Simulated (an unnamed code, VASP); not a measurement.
# TiSe2 in VASP and in the unnamed code

File INCAR:

```
ALGO = Normal
EDIFF = 1E-6
EDIFFG = -0.01
ENCUT = 600
GGA = RP
IBRION = 2
ISIF = 3
ISMEAR = -1
IVDW = 13
LASPH = True
LCHARG = False
LREAL = False
LWAVE = False
NELM = 100
NSW = 40
PREC = Accurate
SIGMA = 0.05
```

File KPOINTS:

```
k-points
0
Gamma
  9 9 5
```

POSCAR

```
TiSe2
1.0
    3.5360000000      0.0000000000      0.0000000000
   -1.7680000000      3.0622658278      0.0000000000
    0.0000000000      0.0000000000      6.0040000000
Se Ti
2 1
Direct
    0.6666666667      0.3333333333      0.7448000000
    0.3333333333      0.6666666667      0.2552000000
    0.0000000000      0.0000000000      0.0000000000
```

The input input.yaml:

```yaml
crystal:
  lattice:
    - [3.536, 0.0, 0.0]
    - [-1.768, 3.0622658278, 0.0]
    - [0.0, 0.0, 6.004]
  atoms:
    - { symbol: Se, position: [0.6666666667, 0.3333333333, 0.7448] }
    - { symbol: Se, position: [0.3333333333, 0.6666666667, 0.2552] }
    - { symbol: Ti, position: [0.0, 0.0, 0.0] }
hamiltonian:
  xc: rpbe
  pseudopotentials: { kind: paw }
  dispersion: d4
kpoints:
  mp_grid: { grid: [9, 9, 5] }
scf:
  occupations: { method: fermi_dirac, width: 0.05 }
output:
  forces: true
  stress: true
relax:
  f_tol: 0.01
  max_steps: 40
  cell: { stress_tol: 0.05 }
```

Alike in both runs: task relaxation of cell and atoms; functional RPBE; dispersion D4; k mesh 9 × 9 × 5; occupations fermi-dirac, width 0.05 eV; no spin polarisation.

|  | VASP | unnamed code |
| --- | --- | --- |
| version | VASP 6.6.1 | unnamed code |
| potentials or method | VASP PAW PBE potentials, release 64 (Se, Ti_sv) | unnamed-code PAW |
| plane-wave cutoff (eV) | 600 | 420 |
| valence electrons in the cell | 24 | 44 |

```tsv
	VASP	unnamed code	unnamed code less VASP
relaxed volume (Å³/atom)	20.48	20.48	0.000
relaxed cell length with the largest relative difference (Å)	5.845	5.845	+0.0001
energy change over the relaxation (meV/atom)	-9	-9	+0.1
```

The two sets of potentials don't hold the same shells in valence.

Caveats: the PAW data sets were made with another functional, which shifts forces and pressure a little (VASP); the plane-wave basis is chosen anew once the cell has moved, so the energies of steps on either side of that aren't comparable (unnamed code); the PAW data sets come from PBE, with cores solved anew for the run's functional, which leaves a small shift of forces and pressure (unnamed code).

Run times:

|  | VASP | unnamed code |
| --- | --- | --- |
| wall time | not given | 29 s |
| run on | 1 core | 2 threads |
| processor | Intel Xeon 6975P-C (Granite Rapids) | Intel Xeon at 2.5 GHz (Skylake/Cascade Lake) |
| launch command | `mpirun -np 1 vasp_std > vasp.out` | `dft run input.yaml --threads 2 --pin off --max-ram 5632MiB --backend cpu --events-out ev --progress --plain --runs-dir out` |

Each run was timed once on a host shared with other jobs, which can slow it. The unnamed code's time covers its whole relaxation, of 7 steps. The unnamed code was a development build.
